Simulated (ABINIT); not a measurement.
# BaO2 (I4/mmm) in ABINIT: further runs

The runs below take BaO2 through band structure, with r2SCAN, LDA, PBEsol, TB-mBJ.

Everything below comes from runs of ABINIT 10.8.3 (patched build). Logs are shortened: lines on timing, memory, paths and dates and some standing lists are left out, and cuts for length are marked. The log counts tension as positive stress, the text compression.

### 1 The structure

Symmetry: I4/mmm, No. 139, tetragonal system. Conventional cell: a = 3.802 Å, b = 3.802 Å, c = 6.779 Å, α = 90.00°, β = 90.00°, γ = 90.00°. Ba (site symmetry 4/mmm) has 10 O at 2.65 to 2.79 Å as nearest neighbours. O (site symmetry 4mm) is surrounded by 1 O at 1.48 Å.

### 2 Band structure, r2SCAN

Input file run.abi:

```
# Datasets: ground state, then fixed potential
ndtset 2

# Pseudopotentials
pp_dirpath "./"
pseudos "Ba.GGA_PBE-JTH.xml, O.GGA_PBE-JTH.xml"

# Structure
acell 8.1747716943 8.1747716943 8.1747716943
rprim
    -0.4393996006     0.4393996006     0.7834896183
     0.4393996006    -0.4393996006     0.7834896183
     0.4393996006     0.4393996006    -0.7834896183
ntypat 2
znucl 56 8
natom 3
typat 1 2 2
xred
     0.0000000000     0.0000000000     0.0000000000
     0.6093000000     0.6093000000     0.0000000000
     0.3907000000     0.3907000000     0.0000000000

# Plane-wave basis
ecut 28.0
pawecutdg 50.0

# Exchange and correlation
ixc -497498
usekden 1
pawxcdev 0

# Bands and occupations
occopt 3
tsmear 0.00183747

# SCF cycle
nstep 100

# Output
iomode 3
prtwf 0
prteig 0
prtebands 0
enunit 1
prtden1 1
prtkden1 1

# Dataset 1
kptopt1 1
ngkpt1 10 10 10
nshiftk1 1
shiftk1 0.0 0.0 0.0
nband1 15
tolvrs1 1.0e-7

# Dataset 2: bands along G-X-Y-S-G-Z-S1-N-P-Y1-Z
iscf2 -2
getden2 1
getkden2 1
nband2 21
nbdbuf2 4
tolwfr2 1.0e-11
kptopt2 -10
ndivsm2 6
prteig2 1
kptbounds2
     0.0000000000     0.0000000000     0.0000000000
     0.0000000000     0.0000000000     0.5000000000
    -0.1572616499     0.1572616499     0.5000000000
    -0.3286308249     0.3286308249     0.3286308249
     0.0000000000     0.0000000000     0.0000000000
     0.5000000000     0.5000000000    -0.5000000000
     0.3286308249     0.6713691751    -0.3286308249
     0.0000000000     0.5000000000     0.0000000000
     0.2500000000     0.2500000000     0.2500000000
     0.5000000000     0.5000000000    -0.1572616499
     0.5000000000     0.5000000000    -0.5000000000
```

Potentials or basis: JTH PAW PBE v2.0.

On the command line:

```
$ abinit run.abi > log 2>&1
```

run.abo:

```text
.Version 10.8.3 of ABINIT
 DATASET    1 : space group I4/m m m (#139); Bravais tI (body-center tetrag.)
================================================================================
 Values of the parameters that define the memory need for DATASET  1.
     intxc =       0    ionmov =       0      iscf =      17    lmnmax =      18
     lnmax =       6     mgfft =      40  mpssoang =       3    mqgrid =    3001
     natom =       3  nloc_mem =       2    nspden =       1   nspinor =       1
    nsppol =       1      nsym =      16    n1xccc =       1    ntypat =       2
    occopt =       3   xclevel =       2
       mpw =        2360          nfft =       64000          nkpt =         102
 PAW method is used; the additional fine FFT grid is defined by:
   mgfftf=        54    nfftf =    157464
================================================================================
================================================================================

 DATASET    2 : space group I4/m m m (#139); Bravais tI (body-center tetrag.)
================================================================================
 Values of the parameters that define the memory need for DATASET  2.
     intxc =       0    ionmov =       0      iscf =      -2    lmnmax =      18
     lnmax =       6     mgfft =      40  mpssoang =       3    mqgrid =    3001
     natom =       3  nloc_mem =       2    nspden =       1   nspinor =       1
    nsppol =       1      nsym =      16    n1xccc =       1    ntypat =       2
    occopt =       3   xclevel =       2
       mpw =        2371          nfft =       64000          nkpt =         122
 PAW method is used; the additional fine FFT grid is defined by:
   mgfftf=        54    nfftf =    157464
================================================================================
================================================================================

--------------------------------------------------------------------------------
------------- Echo of variables that govern the present computation ------------
--------------------------------------------------------------------------------
 -outvars: echo values of preprocessed input variables --------
            acell      8.1747716943E+00  8.1747716943E+00  8.1747716943E+00 Bohr
              amu      1.37327000E+02  1.59994000E+01
             ecut      2.80000000E+01 Hartree
           enunit           1
           getden1          0
           getden2          1
          getkden1          0
          getkden2          1
             iscf1         17
             iscf2         -2
                       outvar_i_n : Printing only first  50 k-points.
              ixc     -497498
           jdtset        1    2
                       outvar_i_n : Printing only first  50 k-points.
           kptopt1          1
           kptopt2        -10
         kptrlatt       10    0    0      0   10    0      0    0   10
          kptrlen1     7.18398283E+01
          kptrlen2     3.00000000E+01
            natom           3
            nband1         15
            nband2         21
           nbdbuf1          0
           nbdbuf2          4
           ndtset           2
           ndivsm1          0
           ndivsm2          6
            ngfft          40      40      40
          ngfftdg          54      54      54
             nkpt1        102
             nkpt2        122
            nstep         100
             nsym          16
           ntypat           2
                       prtocc : prtvol=0, do not print more k-points.
           occopt           3
        pawecutdg      5.00000000E+01 Hartree
         pawxcdev           0
        prtebands           0
           prteig1          0
           prteig2          1
          prtkden           1
            prtwf           0
            rprim     -4.3939960060E-01  4.3939960060E-01  7.8348961830E-01
                       4.3939960060E-01 -4.3939960060E-01  7.8348961830E-01
                       4.3939960060E-01  4.3939960060E-01 -7.8348961830E-01
           shiftk1     0.00000000E+00  0.00000000E+00  0.00000000E+00
           shiftk2     5.00000000E-01  5.00000000E-01  5.00000000E-01
          spgroup         139
           tolvrs1     1.00000000E-07
           tolvrs2     0.00000000E+00
           tolwfr1     0.00000000E+00
           tolwfr2     1.00000000E-11
           tsmear      1.83747000E-03 Hartree
[... 261 lines left out ...]

================================================================================
 Non-SCF case, kpt    1 (  0.00000  0.00000  0.00000), residuals and eigenvalues=
  5.20E-12  2.66E-12  1.52E-12  1.17E-12  2.32E-12  2.42E-12  8.69E-12  3.18E-12
  1.42E-12  1.56E-12  5.29E-12  3.69E-12  8.89E-13  2.96E-12  6.14E-12  1.12E-12
  3.63E-12  3.34E-12  7.16E-13  1.27E-08  1.27E-05
 -8.9066E-01 -6.9347E-01 -4.5754E-01 -3.1236E-01 -3.1202E-01 -3.1202E-01
 -1.2846E-01 -3.1071E-02 -3.1071E-02  5.8472E-02  5.8472E-02  2.4068E-01
  3.0026E-01  3.2101E-01  3.9586E-01  3.9704E-01  4.1330E-01  4.1330E-01
  4.6958E-01  7.5298E-01  8.9428E-01
 Non-SCF case, kpt    2 (  0.00000  0.00000  0.02632), residuals and eigenvalues=
  8.81E-13  2.10E-12  9.52E-12  1.91E-12  5.55E-13  3.58E-12  6.79E-13  2.75E-12
  2.42E-12  2.28E-12  9.12E-13  6.82E-12  8.81E-13  3.16E-12  2.41E-12  7.23E-13
[... 951 lines left out ...]
  5.02E-13  2.39E-12  7.53E-12  3.74E-12  5.95E-12  3.21E-12  7.53E-12  5.52E-12
  4.95E-12  1.53E-12  1.08E-10  4.47E-08  4.91E-09
 -8.8264E-01 -6.9915E-01 -4.9821E-01 -3.2232E-01 -3.2161E-01 -2.8746E-01
 -9.2269E-02 -3.1725E-02 -3.0526E-02  1.0119E-01  1.0124E-01  1.9804E-01
  2.8930E-01  3.4852E-01  4.2360E-01  4.2990E-01  4.4155E-01  4.6894E-01
  5.4497E-01  6.4209E-01  6.4673E-01
 Non-SCF case, kpt  122 (  0.50000  0.50000 -0.50000), residuals and eigenvalues=
  1.42E-12  1.65E-12  6.55E-12  1.08E-12  1.19E-12  6.66E-13  8.73E-12  1.29E-12
  2.59E-12  2.81E-12  3.63E-12  9.98E-12  2.08E-12  3.71E-12  4.92E-12  6.86E-12
  5.79E-12  1.39E-12  6.60E-10  7.25E-09  2.86E-08
 -8.8272E-01 -6.9900E-01 -4.9839E-01 -3.2202E-01 -3.2202E-01 -2.8730E-01
 -9.2170E-02 -3.0539E-02 -3.0539E-02  1.0130E-01  1.0130E-01  1.9675E-01
  2.8923E-01  3.4724E-01  4.2276E-01  4.4187E-01  4.4187E-01  4.5678E-01
  5.4536E-01  6.4529E-01  6.4529E-01

Result for kinetic energy density :

--------------------------------------------------------------------------------
 Total kinetic energy density [Ha/Bohr^3]
)     Maximum=    2.7052E+00  at reduced coord.    0.6111    0.6111    0.0000
)     Minimum=    1.5828E-03  at reduced coord.    0.7407    0.2407    0.5000
   Integrated=    2.4263E+01
--------------------------------------------------------------------------------

--- !ResultsGS
iteration_state: {dtset: 2, }
comment   : Summary of ground state results
lattice_vectors:
- [ -3.5919914,   3.5919914,   6.4048488, ]
- [  3.5919914,  -3.5919914,   6.4048488, ]
- [  3.5919914,   3.5919914,  -6.4048488, ]
lattice_lengths: [   8.17477,    8.17477,    8.17477, ]
lattice_angles: [127.869, 127.869,  76.838, ] # degrees, (23, 13, 12)
lattice_volume:   3.3055174E+02
convergence: {deltae:  0.000E+00, res2:  0.000E+00, residm:  9.982E-12, diffor:  0.000E+00, }
etotal    :  -3.22099413E+01
entropy   :   0.00000000E+00
fermie    :   1.55340528E-01
cartesian_stress_tensor: null
pressure_GPa: null
xred      :
- [  0.0000E+00,   0.0000E+00,   0.0000E+00, Ba]
- [  6.0930E-01,   6.0930E-01,   1.5965E-17,  O]
- [  3.9070E-01,   3.9070E-01,   1.0237E-17,  O]
cartesian_forces: null
force_length_stats: {min: null, max: null, mean: null, }
...

 Integrated electronic density in atomic spheres:
 ------------------------------------------------
 Atom  Sphere_radius  Integrated_density
    1        2.31519          6.51156640
    2        1.41465          4.50978833
    3        1.41465          4.50978833

================================================================================

 ----iterations are completed or convergence reached----

 Mean square residual over all n,k,spin=   37.138E-13; max=  99.823E-13
 reduced coordinates (array xred) for    3 atoms
       0.000000000000      0.000000000000      0.000000000000
       0.609300000000      0.609300000000      0.000000000000
       0.390700000000      0.390700000000      0.000000000000

 cartesian coordinates (angstrom) at end:
    1      0.00000000000000     0.00000000000000     0.00000000000000
    2      0.00000000000000     0.00000000000000     4.13020097736738
    3     -0.00000000000000     0.00000000000000     2.64839901831189
 length scales=  8.174771694300  8.174771694300  8.174771694300 bohr
              =  4.325902882024  4.325902882024  4.325902882024 angstroms
 Eigenvalues (   eV  ) for nkpt= 122  k points:
 kpt#   1, nband= 21, wtk=  1.00000, kpt=  0.0000  0.0000  0.0000 (reduced coord)
 -24.23600  -18.87021  -12.45042   -8.49977   -8.49040   -8.49040   -3.49571   -0.84549
  -0.84549    1.59110    1.59110    6.54931    8.17039    8.73506   10.77183   10.80389
  11.24649   11.24649   12.77805   20.48949   24.33464
 kpt#   2, nband= 21, wtk=  1.00000, kpt=  0.0000  0.0000  0.0263 (reduced coord)
 -24.23271  -18.87494  -12.45251   -8.49994   -8.49738   -8.48344   -3.49216   -0.88112
  -0.84436    1.58255    1.60672    6.58253    8.21397    8.73297   10.79972   10.80756
  11.18408   11.21935   12.87735   20.51800   24.30187
 kpt#   3, nband= 21, wtk=  1.00000, kpt=  0.0000  0.0000  0.0526 (reduced coord)
 -24.22297  -18.88880  -12.45880   -8.51809   -8.50020   -8.46402   -3.48159   -0.98294
  -0.84126    1.55727    1.65287    6.68159    8.33802    8.72653   10.81791   10.88456
  11.03293   11.14108   13.13877   20.60059   24.16352
 kpt#   4, nband= 21, wtk=  1.00000, kpt=  0.0000  0.0000  0.0789 (reduced coord)
 -24.20708  -18.91077  -12.46927   -8.55175   -8.49993   -8.43635   -3.46423   -1.13485
  -0.83552    1.51625    1.72689    6.84468    8.52463    8.71602   10.83621   10.84870
  11.02017   11.02595   13.50526   20.72887   23.81108
 kpt#   5, nband= 21, wtk=  1.00000, kpt=  0.0000  0.0000  0.1053 (reduced coord)
[... 457 lines left out ...]
  -0.82747    2.72394    2.74321    5.66639    7.88714    9.73233   10.80776   11.70393
  11.94816   13.69908   14.76926   16.94580   17.88393
 kpt# 120, nband= 21, wtk=  1.00000, kpt=  0.5000  0.5000 -0.4473 (reduced coord)
 -24.01176  -19.03650  -13.54287   -8.79512   -8.71956   -7.83444   -2.51891   -0.95589
  -0.82970    2.74397    2.75053    5.49390    7.87794    9.58284   11.24520   11.59447
  11.98910   13.22960   14.80235   17.24664   17.71104
 kpt# 121, nband= 21, wtk=  1.00000, kpt=  0.5000  0.5000 -0.4736 (reduced coord)
 -24.01793  -19.02483  -13.55706   -8.77077   -8.75146   -7.82213   -2.51077   -0.86327
  -0.83065    2.75365    2.75498    5.38899    7.87236    9.48369   11.52679   11.69818
  12.01509   12.76040   14.82950   17.47213   17.59838
 kpt# 122, nband= 21, wtk=  1.00000, kpt=  0.5000  0.5000 -0.5000 (reduced coord)
 -24.02002  -19.02081  -13.56183   -8.76255   -8.76255   -7.81794   -2.50807   -0.83102
  -0.83102    2.75651    2.75651    5.35378    7.87028    9.44888   11.50398   12.02402
  12.02402   12.42963   14.83997   17.55915   17.55915

== END DATASET(S) ==============================================================
================================================================================

 -outvars: echo values of variables after computation  --------
            acell      8.1747716943E+00  8.1747716943E+00  8.1747716943E+00 Bohr
           etotal1    -3.2209941345E+01
            fcart1     1.6098066266E-19  1.6098066266E-19 -0.0000000000E+00
                      -2.5500008074E-19 -2.5500008074E-19 -2.7362409622E-03
                       9.4019418076E-20  9.4019418076E-20  2.7362409622E-03
            rprim     -4.3939960060E-01  4.3939960060E-01  7.8348961830E-01
                       4.3939960060E-01 -4.3939960060E-01  7.8348961830E-01
                       4.3939960060E-01  4.3939960060E-01 -7.8348961830E-01
           strten1    -6.9205613513E-05 -6.9205613513E-05 -8.5952522464E-05
                       0.0000000000E+00  0.0000000000E+00  0.0000000000E+00
           xangst      0.0000000000E+00  0.0000000000E+00  0.0000000000E+00
                       4.6769403020E-17  1.3922840592E-17  4.1302009774E+00
                      -3.2920554602E-17  7.1838098635E-17  2.6483990183E+00
             xred      0.0000000000E+00  0.0000000000E+00  0.0000000000E+00
                       6.0930000000E-01  6.0930000000E-01  1.5964920995E-17
                       3.9070000000E-01  3.9070000000E-01  1.0237148585E-17
 Calculation completed.
```

It took 8.1 min on 1 thread of Intel Xeon 6975P-C (Granite Rapids), shared host; peak memory 0.29 GiB.

What came out:

```yaml
Free_energy: -876.4772 eV
Pressure: 2.2 GPa
Largest_force: 0.141 eV/Å
Band_gap_on_the_k_mesh: 2.60 eV, direct
Band_gap_along_the_path: 2.60 eV, direct
```

Forces in eV/Å, atoms in the order of the input:
```
Ba   0.000  0.000  0.000
O    0.000  0.000 -0.141
O    0.000  0.000  0.141
```

Stress tensor (GPa, compression positive):
```
2.04 0.00 0.00
0.00 2.04 0.00
0.00 0.00 2.53
```

Levels at the corners of the path, in eV from the valence-band top:
| point | band 8 | band 9 | band 10 | band 11 | band 12 | band 13 | band 14 | band 15 |
| --- | --- | --- | --- | --- | --- | --- | --- | --- |
| Γ | -3.60 | -3.60 | -1.17 | -1.17 | 3.79 | 5.41 | 5.98 | 8.02 |
| X | -3.31 | -3.23 | -2.26 | -0.24 | 5.67 | 6.91 | 7.31 | 8.56 |
| Y | -4.11 | -3.40 | -1.53 | -0.18 | 5.52 | 6.56 | 7.33 | 8.14 |
| S | -4.49 | -4.41 | -0.28 | -0.18 | 5.01 | 5.23 | 6.30 | 8.32 |
| Γ | -3.60 | -3.60 | -1.17 | -1.17 | 3.79 | 5.41 | 5.98 | 8.02 |
| Z | -3.59 | -3.59 | 0.00 | 0.00 | 2.60 | 5.11 | 6.69 | 8.75 |
| S1 | -4.49 | -4.41 | -0.28 | -0.18 | 5.01 | 5.23 | 6.30 | 8.32 |
| N | -4.81 | -4.70 | -0.45 | -0.34 | 3.76 | 5.55 | 6.59 | 7.81 |
| P | -3.35 | -3.35 | -1.18 | -1.18 | 4.19 | 7.09 | 7.09 | 7.34 |
| Y1 | -4.11 | -3.40 | -1.53 | -0.18 | 5.52 | 6.56 | 7.33 | 8.14 |
| Z | -3.59 | -3.59 | 0.00 | 0.00 | 2.60 | 5.11 | 6.69 | 8.75 |

Caveat: this set's barium file shifts pressures by 1.5 GPa and gaps by 0.1 eV against other sets; the PAW data sets were made with another functional, which shifts forces and pressure a little; spin-orbit coupling is left out, which moves the levels of the heavy elements; the atomic spheres overlap. r2SCAN opens gaps a little over a GGA but as a rule still falls short of measured ones.

(Part 1 of 2 ends here.)
